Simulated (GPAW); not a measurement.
Cu:

```xyz
2
Lattice="0.0000 -1.8075 -1.8075 -1.8075 0.0000 -1.8075 1.8075 1.8075 -3.6150" Properties=species:S:1:pos:R:3 pbc="T T T"
Cu   -0.0175    0.0224   -3.5952
Cu   -1.7900   -0.0224   -1.8273
```

The cell isn't the ideal one: all atoms moved at random, sigma 0.05 Å a component.

```yaml
Program: GPAW 26.7.0
Task: relaxation of the atoms
Functional: BLYP
Potentials_or_basis: PAW data sets generated in the run's folder for this functional
Cutoff: 600 eV
Basis: pw
k_mesh: 10 × 10 × 6
Occupations: fermi-dirac, width 0.05 eV
Spin: no spin polarisation
```

At the start: volume 11.81 Å³/atom.

Problem. Where does the relaxation end?

Solution. Over 6 steps the energy falls by 2.3 meV/atom; space group Fm-3m (No. 225, to 0.05 Å).

The path:
```
step  energy change (eV)  largest force (eV/Å)
   1              0.0000                0.1673
   2             -0.0007                0.1423
   3             -0.0029                0.0857
   4             -0.0031                0.0850
   5             -0.0044                0.0516
   6             -0.0045                0.0193
```

Final structure:
```
Cu
1.0
     0.00000   -1.80750   -1.80750
    -1.80750    0.00000   -1.80750
     1.80750    1.80750   -3.61500
Cu
2
Direct
  0.50003 0.49995 0.50031
  0.99997 0.00005 0.99969
```

Caveat: with this Cu data set, volumes or pressures lay over 1.5 % or 2 GPa off other programs in two to four cells of ten; the real-space grid changes only in steps as the cell moves.

Timing: the BLYP relaxation behind this (2 atoms in its input) needed 3.6 min of wall time on one thread of Intel Xeon 6975P-C (Granite Rapids). The host was shared with other jobs.
